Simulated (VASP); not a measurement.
TiAu:

```
Au Ti
1.0
     2.98648    0.00000    0.00000
    -1.49324    2.58636    0.00000
     0.00000    0.00000    4.55402
Au Ti
1 1
Direct
  0.33333 0.66667 0.50000
  0.00000 0.00000 0.00000
```

Measurements of this composition are mostly on another form, of space group No. 51.

```yaml
Program: VASP 6.6.1
Task: relaxation of cell and atoms
Functional: SCAN
Dispersion: D3(BJ)
Potentials_or_basis: VASP PAW PBE potentials, release 64 (Au, Ti_sv)
Cutoff: 600 eV
k_mesh: 10 × 10 × 6
Occupations: fermi-dirac, width 0.05 eV
Spin: no spin polarisation
```

At the start: pressure -7.8 GPa; volume 17.59 Å³/atom.

Task: Where does the relaxation end?

Result: Over 15 steps the energy falls by 54.6 meV/atom and the volume is 17.40 Å³/atom (-1.1 %); space group P-6m2 (No. 187, to 0.05 Å).

The path:
| step | energy change (eV) | largest force (eV/Å) | pressure (GPa) | volume (Å³) |
| --- | --- | --- | --- | --- |
| 1 | 0.0000 | 0.0000 | -7.81 | 35.18 |
| 2 | 0.0227 | 0.0000 | 14.29 | 30.98 |
| 3 | -0.0641 | 0.0000 | 1.15 | 33.08 |
| 4 | -0.0639 | 0.0000 | 0.59 | 33.19 |
| 5 | -0.0730 | 0.0000 | 0.67 | 33.32 |
| 6 | -0.0918 | 0.0000 | 1.15 | 33.67 |
| 7 | -0.0944 | 0.0000 | 1.56 | 33.80 |
| 8 | -0.1029 | 0.0000 | 2.31 | 34.04 |
| 9 | -0.0754 | 0.0000 | 4.65 | 34.35 |
| 10 | -0.1047 | 0.0000 | 2.80 | 34.15 |
| 11 | -0.1088 | 0.0000 | 0.67 | 34.73 |
| 12 | -0.1088 | 0.0000 | 0.39 | 34.80 |
| 13 | -0.1090 | 0.0000 | 0.29 | 34.80 |
| 14 | -0.1092 | 0.0000 | 0.05 | 34.79 |
| 15 | -0.1092 | 0.0000 | 0.03 | 34.79 |

Final structure:
```yaml
crystal:
  lattice:
    - [3.17084, 0.00000, 0.00000]
    - [-1.58542, 2.74603, 0.00000]
    - [0.00000, 0.00000, 3.99562]
  atoms:
    - { symbol: Au, position: [0.33333, 0.66667, 0.50000] }
    - { symbol: Ti, position: [0.00000, 0.00000, 0.00000] }
```

Caveat: the PAW data sets were made with another functional, which shifts forces and pressure a little; pairwise dispersion overbinds metals, which lowers pressure and volume.

Time and hardware: the SCAN+D3(BJ) cell relaxation behind this (2 atoms in its input) took 22 min of wall time on one MPI rank of Intel Xeon Platinum 8375C (Ice Lake). Launch command: `mpirun -np 1 vasp_std > vasp.out`. The host was shared with other jobs, which can slow a run.
